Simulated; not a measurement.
# Ni3Sn2S2: which magnetic state does the SCF reach?

How much does the result for Ni3Sn2S2 depend on the starting moments? The same cell is run from several starts. System: Ni$_{3}$Sn$_{2}$S$_{2}$, its deposited structure (space group R-3m); the cell holds 7 atoms. Source: COD entry 1524229; the sample's temperature and pressure aren't taken into account.

Method: DFT PBE+U, PAW, plane waves, scalar-relativistic; U − J = 3.3 eV on Ni d.

## (1) Starting point

The structure is trigonal, space group R-3m (No. 166). Conventional cell: a = 5.459 Å, b = 5.459 Å, c = 13.169 Å, α = 90.00°, β = 90.00°, γ = 120.00°. Sn (site symmetry -3m) is surrounded by 6 Ni at 2.70 Å. S (site symmetry 3m) is surrounded by 3 Ni at 2.22 Å and 1 Sn at 2.83 Å. Sn (site symmetry -3m) is surrounded by 6 Ni at 2.73 Å and 2 S at 2.83 Å. Around Ni (site symmetry 2/m) lie 2 S at 2.22 Å.

As a file:

```
Sn S Ni
1.0
     2.72972    1.57601    4.38954
    -2.72972    1.57601    4.38954
     0.00000   -3.15201    4.38954
Sn S Ni
2 2 3
Direct
  0.50000 0.50000 0.50000
  0.00000 0.00000 0.00000
  0.21500 0.21500 0.21500
  0.78500 0.78500 0.78500
  0.00000 0.50000 0.50000
  0.50000 0.00000 0.50000
  0.50000 0.50000 0.00000
```

In tables a label like Ni7 counts atoms in the order of input.yaml; a structure file may count by element.

Planned first: parallel moments, plain SCF; opposed moments +--, plain SCF; no spin polarisation; spin on, no moments given (the program may seed its own), plain SCF. What is tried next depends on their ends.

A plain SCF has the search for lower states switched off and ends at the first converged state. Ends within 0.2 meV/atom and 0.1 μB count as one state.

The total moment includes the space between the atomic spheres.

## (2) Parallel moments, plain SCF

input.yaml reads:

```yaml
crystal:
  lattice:
    - [2.72972476, 1.57600733, 4.38953699]
    - [-2.72972476, 1.57600733, 4.38953699]
    - [0.0, -3.15201465, 4.38953699]
  atoms:
    - { symbol: Sn, position: [0.5, 0.5, 0.5] }
    - { symbol: S, position: [0.215, 0.215, 0.215] }
    - { symbol: S, position: [0.785, 0.785, 0.785] }
    - { symbol: Sn, position: [0.0, 0.0, 0.0] }
    - { symbol: Ni, position: [0.0, 0.5, 0.5], spin: 2.0 }
    - { symbol: Ni, position: [0.5, 0.0, 0.5], spin: 2.0 }
    - { symbol: Ni, position: [0.5, 0.5, 0.0], spin: 2.0 }
magnetization:
  spin_polarized: true
hamiltonian:
  xc: pbe
  pseudopotentials: { kind: paw }
  hubbard: { sites: [{ species: Ni, l: d, u_eff: 3.3 }] }
basis:
  ecutwfc: 420
kpoints:
  mp_grid: { grid: [5, 5, 5] }
scf:
  occupations: { method: gaussian, width: 0.1 }
  lower_state_search: "off"
output:
  forces: true
  stress: true
```

The program printed:

```text
Sn: projections on atomic orbitals take those of the free atom [Kr] 4d10 5s2 5p2, of charge +0.00 (hamiltonian.pseudopotentials.projection_atoms); the dataset's partial waves leave at most 5.0e-6 of an orbital's norm unspanned inside its sphere
S: projections on atomic orbitals take those of the free atom [Ne] 3s2 3p4, of charge +0.00 (hamiltonian.pseudopotentials.projection_atoms); the dataset's partial waves leave at most 1.6e-7 of an orbital's norm unspanned inside its sphere
Ni: projections on atomic orbitals take those of the free atom [Ne] 3s2 3p6 3d8 4s2, of charge +0.00 (hamiltonian.pseudopotentials.projection_atoms); the dataset's partial waves leave at most 1.6e-6 of an orbital's norm unspanned inside its sphere
Engine: dft, aarch64-unknown-linux-gnu
Pseudopotentials: kind: paw
Pseudopotential: Sn, paw, valence charge 14, recommended cutoff 420 eV (normal), Sn.paw
Pseudopotential: S, paw, valence charge 6, recommended cutoff 420 eV (normal), S.paw
Pseudopotential: Ni, paw, valence charge 18, recommended cutoff 420 eV (normal), Ni.paw
Functional definition: PBE
  parameter kappa = 0.804
  parameter beta = 0.06672455060314922
  exchange = pbe_x(kappa = kappa, mu = beta*pi^2/3)
  correlation = pbe_c(beta = beta)
Crystal: 7 atoms, lattice volume = 113.304 Å³
Basis set: ecut = 420 eV, 2193 PW (Γ), exchange–correlation on 80×80×80 points (8 copies of the dense FFT grid, shifted against one another)
Bands: 60, of which v1, the nominal top of the filled ones, is band 47 counted from 1 (46 counted from 0)
Symmetry: 12 space group operations
Space group: R-3m (ITA 166), of the structure as read, at distance tolerance 4.8e-5 Å
Magnetic group: BNS 166.97 (UNI 1327), of the structure as read, at distance tolerance 4.8e-5 Å
k-points: 19 of 125
Non-local potential: Sn, projectors of the file, l = 0: 2, l = 1: 2, l = 2: 2, l = 3: 2
Non-local potential: S, projectors of the file, l = 0: 2, l = 1: 2, l = 2: 2
Non-local potential: Ni, projectors of the file, l = 0: 3, l = 1: 2, l = 2: 3, l = 3: 1
PAW form: soft (Blöchl's): semilocal exchange-correlation on the pseudo side does not see the compensation charge
PAW one-centre angular grid: Sn, 590 points (default); XC on 64 Gauss nodes
PAW one-centre angular grid: S, 110 points (default); XC on 64 Gauss nodes
PAW one-centre angular grid: Ni, 590 points (default); XC on 64 Gauss nodes
Initial density: superposition of atomic densities (chi_scale 0.1, normalization cell, long waves kept (reshape's long-wave potential 0.01 eV rms))
Starting moments: Σ|m| = 6 μB on 3 of 7 sites
Initial wavefunctions: pseudopotential atomic-orbital guess
Functional: x = pbe(κ = 0.804, μ = 0.2195149727645171), c = pbe(β = 0.06672455060314922)
SCF iter   1: F=—  HF=-31376.470486 eV  |F-HF|=—  |Δ(HF+E_count)|=         —  Δρ=2.52e-1 (↑2.98e-2 ↓2.52e-1)  dr2=6.47e1  dr2_m=1.77e1  M=0.456 μB ∫|m|=1.067 μB  β_m=0.30  ethr=3.10e-3  ⟨swp⟩=8.3  Hψ=9463  notcnv=0  defer=21
preconditioner: auto → Kerker (q_TF=auto, 2.645 Å⁻¹)  [metal: Δε(μ)=0.050 eV  Ē_g=14.806 eV  σ=0.100 eV  W_gap=0.28  n_scr=26 (ndim 8)  ℏωp=29.2 eV  f_vac=0.000  D(μ)=1.55/eV (n_scr^D=8)]
spin=Collinear: Kerker preconditioning applied to the charge; magnetization (m = ρ↑ − ρ↓) channel mixes plain (no charge-response kernel on spin).
SCF iter   2: F=—  HF=-31369.751730 eV  |F-HF|=—  |Δ(HF+E_count)|=    6.72e0  Δρ=1.08e-1 (↑1.08e-1 ↓1.00e-1)  dr2=4.84e0  dr2_m=1.06e1  M=1.336 μB ∫|m|=2.243 μB  β_m=0.30  ethr=3.10e-3  ⟨swp⟩=3.6  Hψ=5153  notcnv=0  defer=222
Mixer restart at iter 2: flushing history
spin-set hold released at iteration 2 (the charge has settled, or the pull on large starting moments outlasts its swing): the magnetisation degrees of freedom join the quasi-Newton model from the next iteration; the mixer history was flushed
SCF iter   3: F=—  HF=-31369.851917 eV  |F-HF|=—  |Δ(HF+E_count)|=   1.00e-1  Δρ=9.83e-2 (↑7.12e-2 ↓9.83e-2)  dr2=5.42e0  dr2_m=7.16e0  M=0.974 μB ∫|m|=1.793 μB  β_m=0.65  ethr=3.10e-3  ⟨swp⟩=2.4  Hψ=3807  notcnv=0  defer=216
SCF iter   4: F=—  HF=-31373.967519 eV  |F-HF|=—  |Δ(HF+E_count)|=    4.12e0  Δρ=1.14e-1 (↑1.14e-1 ↓1.04e-1)  dr2=3.29e1  dr2_m=4.24e-2  M=0.927 μB ∫|m|=1.360 μB  β_m=0.25  ethr=3.10e-3  ⟨swp⟩=4.3  Hψ=4809  notcnv=0  defer=214  recentre
SCF iter   5: F=—  HF=-31369.973625 eV  |F-HF|=—  |Δ(HF+E_count)|=    3.99e0  Δρ=4.59e-2 (↑4.59e-2 ↓2.57e-2)  dr2=9.75e-1  dr2_m=1.17e0  M=0.819 μB ∫|m|=1.382 μB  β_m=0.53  ethr=3.10e-3  ⟨swp⟩=3.0  Hψ=4817  notcnv=0  defer=217
SCF iter   6: F=—  HF=-31369.903622 eV  |F-HF|=—  |Δ(HF+E_count)|=   7.00e-2  Δρ=1.30e-2 (↑1.30e-2 ↓4.37e-3)  dr2=1.14e-1  dr2_m=6.59e-2  M=0.451 μB ∫|m|=0.796 μB  β_m=0.60  ethr=1.04e-3  ⟨swp⟩=2.8  Hψ=3741  notcnv=0  defer=223
SCF iter   7: F=—  HF=-31369.901019 eV  |F-HF|=—  |Δ(HF+E_count)|=   2.60e-3  Δρ=3.30e-3 (↑3.16e-3 ↓3.30e-3)  dr2=7.58e-3  dr2_m=8.55e-3  M=0.363 μB ∫|m|=0.578 μB  β_m=0.80  ethr=1.21e-4  ⟨swp⟩=2.0  Hψ=3178  notcnv=0  defer=223
SCF iter   8: F=—  HF=-31369.910290 eV  |F-HF|=—  |Δ(HF+E_count)|=   9.27e-3  Δρ=4.07e-3 (↑1.45e-3 ↓4.07e-3)  dr2=7.08e-3  dr2_m=7.52e-3  M=0.316 μB ∫|m|=0.488 μB  β_m=0.90  ethr=8.06e-6  ⟨swp⟩=2.0  Hψ=2858  notcnv=0  defer=223
SCF iter   9: F=—  HF=-31369.916927 eV  |F-HF|=—  |Δ(HF+E_count)|=   6.64e-3  Δρ=1.84e-3 (↑1.84e-3 ↓7.24e-4)  dr2=1.49e-3  dr2_m=1.55e-3  M=0.240 μB ∫|m|=0.339 μB  β_m=0.95  ethr=7.53e-6  ⟨swp⟩=2.0  Hψ=3402  notcnv=0  defer=223
SCF iter  10: F=—  HF=-31369.918911 eV  |F-HF|=—  |Δ(HF+E_count)|=   1.98e-3  Δρ=1.54e-3 (↑1.54e-3 ↓4.07e-4)  dr2=1.91e-3  dr2_m=8.47e-4  M=0.202 μB ∫|m|=0.273 μB  β_m=0.97  ethr=1.59e-6  ⟨swp⟩=2.0  Hψ=2956  notcnv=0  defer=223
SCF iter  11: F=—  HF=-31369.920088 eV  |F-HF|=—  |Δ(HF+E_count)|=   1.18e-3  Δρ=6.27e-4 (↑6.27e-4 ↓2.43e-4)  dr2=2.49e-4  dr2_m=1.81e-4  M=0.128 μB ∫|m|=0.167 μB  β_m=0.99  ethr=1.59e-6  ⟨swp⟩=2.0  Hψ=2957  notcnv=0  defer=223
SCF iter  12: F=—  HF=-31369.920432 eV  |F-HF|=—  |Δ(HF+E_count)|=   3.44e-4  Δρ=2.18e-4 (↑2.18e-4 ↓1.50e-4)  dr2=1.06e-5  dr2_m=3.37e-5  M=0.073 μB ∫|m|=0.093 μB  β_m=0.99  ethr=2.65e-7  ⟨swp⟩=2.0  Hψ=3949  notcnv=0  defer=223
SCF iter  13: F=—  HF=-31369.920529 eV  |F-HF|=—  |Δ(HF+E_count)|=   9.77e-5  Δρ=9.26e-5 (↑9.26e-5 ↓7.23e-5)  dr2=2.23e-6  dr2_m=6.47e-6  M=0.039 μB ∫|m|=0.049 μB  β_m=1.00  ethr=1.13e-8  ⟨swp⟩=2.9  Hψ=4473  notcnv=0  defer=223
SCF iter  14: F=—  HF=-31369.920559 eV  |F-HF|=—  |Δ(HF+E_count)|=   3.02e-5  Δρ=6.43e-5 (↑3.33e-5 ↓6.43e-5)  dr2=5.39e-6  dr2_m=9.00e-7  M=0.017 μB ∫|m|=0.022 μB  β_m=1.00  ethr=2.37e-9  ⟨swp⟩=3.0  Hψ=4616  notcnv=0  defer=223
SCF iter  15: F=—  HF=-31369.920565 eV  |F-HF|=—  |Δ(HF+E_count)|=   5.25e-6  Δρ=2.89e-5 (↑2.89e-5 ↓1.21e-5)  dr2=1.19e-6  dr2_m=1.67e-7  M=0.008 μB ∫|m|=0.010 μB  β_m=0.96  ethr=2.37e-9  ⟨swp⟩=2.5  Hψ=3985  notcnv=0  defer=223
iter 16 did not close the SCF: its close was put off for a magnetic moment that had not settled (scf_convergence_deferred on its scf_iter line)
SCF iter  16: F=-31369.920566 eV  HF=-31369.920566 eV  |F-HF|=2.19e-8  |Δ(HF+E_count)|=   1.02e-6  Δρ=9.89e-6 (↑5.07e-6 ↓9.89e-6)  dr2=4.03e-8  dr2_m=4.79e-8  M=0.004 μB ∫|m|=0.005 μB  β_m=0.95  ethr=1.06e-10  ⟨swp⟩=3.3  Hψ=9652  notcnv=0
iter 17 did not close the SCF: its close was put off for a magnetic moment that had not settled (scf_convergence_deferred on its scf_iter line)
SCF iter  17: F=-31369.920566 eV  HF=-31369.920566 eV  |F-HF|=1.17e-8  |Δ(HF+E_count)|=   2.73e-7  Δρ=6.05e-6 (↑6.05e-6 ↓2.05e-6)  dr2=2.13e-8  dr2_m=1.45e-8  M=0.002 μB ∫|m|=0.003 μB  β_m=0.97  ethr=4.29e-11  ⟨swp⟩=2.0  Hψ=8257  notcnv=0
iter 18 did not close the SCF: its close was put off for a magnetic moment that had not settled (scf_convergence_deferred on its scf_iter line)
SCF iter  18: F=-31369.920566 eV  HF=-31369.920566 eV  |F-HF|=4.54e-9  |Δ(HF+E_count)|=   9.11e-8  Δρ=1.96e-6 (↑1.96e-6 ↓7.18e-7)  dr2=5.12e-9  dr2_m=6.76e-10  M=0.000 μB ∫|m|=0.000 μB  β_m=0.99  ethr=2.27e-11  ⟨swp⟩=2.0  Hψ=8155  notcnv=0
SCF iter  19: F=-31369.920566 eV  HF=-31369.920566 eV  |F-HF|=2.07e-10  |Δ(HF+E_count)|=   2.67e-9  Δρ=4.93e-7 (↑4.93e-7 ↓1.48e-7)  dr2=3.05e-10  dr2_m=5.69e-11  M=-0.000 μB ∫|m|=0.000 μB  ethr=5.45e-12  ⟨swp⟩=1.4  Hψ=6696  notcnv=0
WARN: the starting moments were not kept: the SCF closed with an absolute magnetisation of 1.7e-4 μB, where they sum to 6 μB in size (3 sites). That is at most 0.1 of that sum. Measured as dr2_m measures the in/out step, that magnetisation stands 1.6e-8 eV from none, at or under the dr2_threshold of 1.0e-7 eV: it is no larger than a step whose dr2_m would equal this threshold. The system may hold no moment; this SCF shows only that its start led to no more than that. To try another start: raise the starting moments (crystal.atoms[].spin, magnetization.per_species, magnetization.initial_magnetization, or on a non-collinear deck that types none of these the spinor_matrix: blocks that start its atoms; where the total moment is fixed, keep their sum and leave initial_magnetization as it is; typed ones take the place of any that the run laid by itself, positive ones on a crystal's lanthanoids without a Hubbard term where scf.initial_density.shell_occupations: [] is typed) or, if the notice of its spin-set hold's release reads "site moments contracting" or "site moments show no strong build", lengthen the hold (scf.mixing.spin_hold: { on: { confirm: 4 } }). Each may lead to a state that holds a moment. A second SCF, from the converged charge density, with the starting moments and any scf.initial_density.shell_occupations laid on it anew, would have followed, and was not run: the deck does not ask for one (magnetization.retry_lost_moments is false, the default). To let it run, set magnetization.retry_lost_moments: true and run the deck again, where that key's refused combinations let it; where memory then withholds it, that run's warning says so.
the last iteration of the SCF fills more bands at one k-point than at another: 46 at σ=↑ k=7 and 49 at σ=↑ k=0; 46 at σ=↓ k=7 and 49 at σ=↓ k=0 (a band counts as filled where it holds over half of its capacity, the bands of one level by their mean; [...]
SCF 1 converged in 19 iterations: F = -31369.920566 eV  dr2 = 3.05e-10
SCF converged after 19 iterations
Magnetization: -0.0001 μB (46.9999 up, 47.0001 down)
Absolute magnetization: 0.0002 μB (∫|ρ↑−ρ↓|, with the PAW one-centre terms)
Spin contamination: 0.0000 ħ² per cell (⟨S²⟩ above its minimum at these occupations)
Per-site moments (μB) at R_I (Å): [(-3.846144059764234e-6, 1.114575292942458), (-5.848382088673064e-6, 0.9142300325176844), (-5.848382088681734e-6, 0.9142300325176846), (-3.3879013367286995e-6, 1.12601146409554), (-4.1112372422870594e-5, 0.9142300325176844), (-4.1112372423067065e-5, 0.9142300325176844), (-4.111237242277188e-5, 0.9142300325176844)]
Free energy (F): -31369.920566 eV
Harris-Foulkes:  -31369.920566 eV  (|F-HF|=2.07e-10)
Internal energy: -31369.905421 eV  (E = F + TS)
E sigma→0 (E₀):  -31369.912994 eV
Entropy (-TS):   -0.015145 eV (-2.164 meV/atom)
Fermi energy:    13.087022 eV
--- Per-component energies (eV) ---
  E_band       = -1153.331287
  E_kinetic    = 1448.830583
  E_local      = -15957.339804  (includes V_loc(G=0)·N_el)
  E_nonlocal   = 1926.475997
  E_hartree    = 7251.117485
  E_xc         = -1214.510223
  E_vxc        = -696.324675  (∫ρ·V_xc dr)
  E_hubbard    = 4.172491  (on-site DFT+U / exact-exchange correction)
  E_vhub       = -36.142721  (the Hubbard potential's part of the band-sum identity)
  E_paw        = -14387.223350  (= ΣΔE_a)
  E_vpaw       = -2341.064606  (= ΣTr[D̂ρ^β])
  E_aug_tail   = 0.001636  (compensation charges beyond the density's cutoff)
  E_ewald      = -10441.430237
  E_smearing   = -0.015145  (= −TS)
  E_closure    = -0.000000  (closes the sum)
  Σ components = -31369.920566   (vs F -31369.920566, Δ=0.00e0)
--- Forces (eV/Å), atoms counted from 1 ---
  atom   1  Sn     0.00000000     0.00000000     0.00000000
  atom   2  S      0.00000000     0.00000000     0.77541465
  atom   3  S      0.00000000    -0.00000000    -0.77541465
  atom   4  Sn     0.00000000     0.00000000     0.00000000
  atom   5  Ni    -0.00000000     0.00000000    -0.00000000
  atom   6  Ni    -0.00000000    -0.00000000    -0.00000000
  atom   7  Ni     0.00000000     0.00000000    -0.00000000
  max |Σ_I F_I| component: 1.11e-16 eV/Å
--- Stress (GPa, compression-positive) ---
        1.259694       0.000000       0.000000
        0.000000       1.259694      -0.000000
       -0.000000      -0.000000       0.477140
  P = ⅓ Tr σ = 0.9988 GPa (9.988 kbar)
Occupation matrices written to <dir>
```

It took 26 s on 2 threads of an Arm CPU, shared host; peak memory 0.62 GiB.

End: non-magnetic, no gap on the k-mesh.

## (3) Opposed moments +--, plain SCF

Edit input.yaml of step 2 so:

```diff
@@ -11,4 +11,4 @@
     - { symbol: Ni, position: [0.0, 0.5, 0.5], spin: 2.0 }
-    - { symbol: Ni, position: [0.5, 0.0, 0.5], spin: 2.0 }
-    - { symbol: Ni, position: [0.5, 0.5, 0.0], spin: 2.0 }
+    - { symbol: Ni, position: [0.5, 0.0, 0.5], spin: -2.0 }
+    - { symbol: Ni, position: [0.5, 0.5, 0.0], spin: -2.0 }
 magnetization:
```

The program printed:

```text
[... 16 lines as in an earlier run ...]
Symmetry: 4 space group operations
Space group: C2/m (ITA 12), of the structure as read, at distance tolerance 4.8e-5 Å
Magnetic group: BNS 12.58 (UNI 65), of the structure as read, at distance tolerance 4.8e-5 Å
k-points: 39 of 125
[... 8 lines as in an earlier run ...]
Starting moments: Σ|m| = 6 μB on 3 of 7 sites
[... 2 lines as in an earlier run ...]
SCF iter   1: F=—  HF=-31376.484316 eV  |F-HF|=—  |Δ(HF+E_count)|=         —  Δρ=2.05e-1 (↑2.05e-1 ↓1.47e-1)  dr2=6.43e1  dr2_m=1.75e1  M=-0.189 μB ∫|m|=0.974 μB  β_m=0.30  ethr=3.10e-3  ⟨swp⟩=6.3  Hψ=18012  notcnv=0  defer=125
preconditioner: auto → Kerker (q_TF=auto, 2.645 Å⁻¹)  [metal: Δε(μ)=0.069 eV  Ē_g=14.800 eV  σ=0.100 eV  W_gap=0.34  n_scr=26 (ndim 8)  ℏωp=29.2 eV  f_vac=0.000  D(μ)=1.63/eV (n_scr^D=8)]
[... 1 line as in an earlier run ...]
SCF iter   2: F=—  HF=-31369.788190 eV  |F-HF|=—  |Δ(HF+E_count)|=    6.70e0  Δρ=1.05e-1 (↑1.00e-1 ↓1.05e-1)  dr2=4.79e0  dr2_m=1.03e1  M=-0.451 μB ∫|m|=2.187 μB  β_m=0.30  ethr=3.10e-3  ⟨swp⟩=3.7  Hψ=10513  notcnv=0  defer=452
Mixer restart at iter 2: flushing history
[... 1 line as in an earlier run ...]
SCF iter   3: F=—  HF=-31369.884344 eV  |F-HF|=—  |Δ(HF+E_count)|=   9.62e-2  Δρ=9.00e-2 (↑9.00e-2 ↓7.86e-2)  dr2=5.35e0  dr2_m=6.92e0  M=-0.299 μB ∫|m|=1.746 μB  β_m=0.65  ethr=3.10e-3  ⟨swp⟩=2.3  Hψ=7358  notcnv=0  defer=457
SCF iter   4: F=—  HF=-31373.934818 eV  |F-HF|=—  |Δ(HF+E_count)|=    4.05e0  Δρ=1.13e-1 (↑1.13e-1 ↓1.08e-1)  dr2=3.42e1  dr2_m=5.24e-2  M=-0.484 μB ∫|m|=1.456 μB  β_m=0.25  ethr=3.10e-3  ⟨swp⟩=4.1  Hψ=10237  notcnv=0  defer=457  recentre
SCF iter   5: F=—  HF=-31369.998754 eV  |F-HF|=—  |Δ(HF+E_count)|=    3.94e0  Δρ=3.81e-2 (↑3.81e-2 ↓3.70e-2)  dr2=1.07e0  dr2_m=1.17e0  M=-0.204 μB ∫|m|=1.367 μB  β_m=0.43  ethr=3.10e-3  ⟨swp⟩=3.0  Hψ=9846  notcnv=0  defer=467
SCF iter   6: F=—  HF=-31369.944569 eV  |F-HF|=—  |Δ(HF+E_count)|=   5.42e-2  Δρ=1.55e-2 (↑1.15e-2 ↓1.55e-2)  dr2=5.55e-1  dr2_m=1.12e-2  M=-0.125 μB ∫|m|=0.753 μB  β_m=0.51  ethr=1.14e-3  ⟨swp⟩=2.8  Hψ=9550  notcnv=0  defer=469
[... 15 lines left out ...]
SCF iter  22: F=—  HF=-31369.920566 eV  |F-HF|=—  |Δ(HF+E_count)|=   3.88e-7  Δρ=1.08e-5 (↑1.08e-5 ↓6.38e-6)  dr2=2.27e-7  dr2_m=1.52e-8  M=0.001 μB ∫|m|=0.002 μB  β_m=0.88  ethr=1.60e-9  ⟨swp⟩=2.0  Hψ=6779  notcnv=0  defer=469
iter 23 did not close the SCF: its close was put off for a magnetic moment that had not settled (scf_convergence_deferred on its scf_iter line)
SCF iter  23: F=-31369.920566 eV  HF=-31369.920566 eV  |F-HF|=1.06e-8  |Δ(HF+E_count)|=   6.37e-8  Δρ=2.32e-6 (↑2.32e-6 ↓1.22e-6)  dr2=9.94e-9  dr2_m=6.57e-10  M=0.000 μB ∫|m|=0.000 μB  β_m=0.89  ethr=1.06e-10  ⟨swp⟩=4.0  Hψ=15997  notcnv=0
SCF iter  24: F=-31369.920566 eV  HF=-31369.920566 eV  |F-HF|=1.89e-9  |Δ(HF+E_count)|=   1.84e-9  Δρ=9.47e-7 (↑7.04e-7 ↓9.47e-7)  dr2=2.16e-9  dr2_m=5.54e-11  M=0.000 μB ∫|m|=0.000 μB  ethr=1.06e-11  ⟨swp⟩=2.0  Hψ=13221  notcnv=0
WARN: the starting moments were not kept: the SCF closed with an absolute magnetisation of 1.0e-4 μB, where they sum to 6 μB in size (3 sites). That is at most 0.1 of that sum. Measured as dr2_m measures the in/out step, that magnetisation stands 5.7e-9 eV from none, at or under the dr2_threshold of 1.0e-7 eV: it is no larger than a step whose dr2_m would equal this threshold. The system may hold no moment; this SCF shows only that its start led to no more than that. To try another start: raise the starting moments (crystal.atoms[].spin, magnetization.per_species, magnetization.initial_magnetization, or on a non-collinear deck that types none of these the spinor_matrix: blocks that start its atoms; where the total moment is fixed, keep their sum and leave initial_magnetization as it is; typed ones take the place of any that the run laid by itself, positive ones on a crystal's lanthanoids without a Hubbard term where scf.initial_density.shell_occupations: [] is typed) or, if the notice of its spin-set hold's release reads "site moments contracting" or "site moments show no strong build", lengthen the hold (scf.mixing.spin_hold: { on: { confirm: 4 } }). Each may lead to a state that holds a moment. A second SCF, from the converged charge density, with the starting moments and any scf.initial_density.shell_occupations laid on it anew, would have followed, and was not run: the deck does not ask for one (magnetization.retry_lost_moments is false, the default). To let it run, set magnetization.retry_lost_moments: true and run the deck again, where that key's refused combinations let it; where memory then withholds it, that run's warning says so.
[... 1 line as in an earlier run ...]
SCF 1 converged in 24 iterations: F = -31369.920566 eV  dr2 = 2.16e-9
SCF converged after 24 iterations
Magnetization: 0.0001 μB (47.0000 up, 47.0000 down)
Absolute magnetization: 0.0001 μB (∫|ρ↑−ρ↓|, with the PAW one-centre terms)
Spin contamination: 0.0000 ħ² per cell (⟨S²⟩ above its minimum at these occupations)
Per-site moments (μB) at R_I (Å): [(2.1769584133532e-6, 1.1145752928923456), (3.1418157602601456e-6, 0.9142300322218838), (3.1418157602667143e-6, 0.9142300322218843), (1.756350836702657e-6, 1.126011463946655), (2.6061660317994107e-5, 0.9142300322218838), (2.2973513607683603e-5, 0.9142300326655849), (2.2973513606868656e-5, 0.9142300326655849)]
Free energy (F): -31369.920566 eV
Harris-Foulkes:  -31369.920566 eV  (|F-HF|=1.89e-9)
Internal energy: -31369.905421 eV  (E = F + TS)
E sigma→0 (E₀):  -31369.912994 eV
Entropy (-TS):   -0.015145 eV (-2.164 meV/atom)
Fermi energy:    13.087025 eV
[... 31 lines left out: energy terms, forces, stress ...]
Occupation matrices written to <dir>
```

Run time: 51 s. Hardware: 2 threads of an Arm CPU, shared host; peak memory 0.83 GiB.

Nothing new: the 24 iterations lead to the state found in step 2 (non-magnetic).

[end of part 1 of 2]
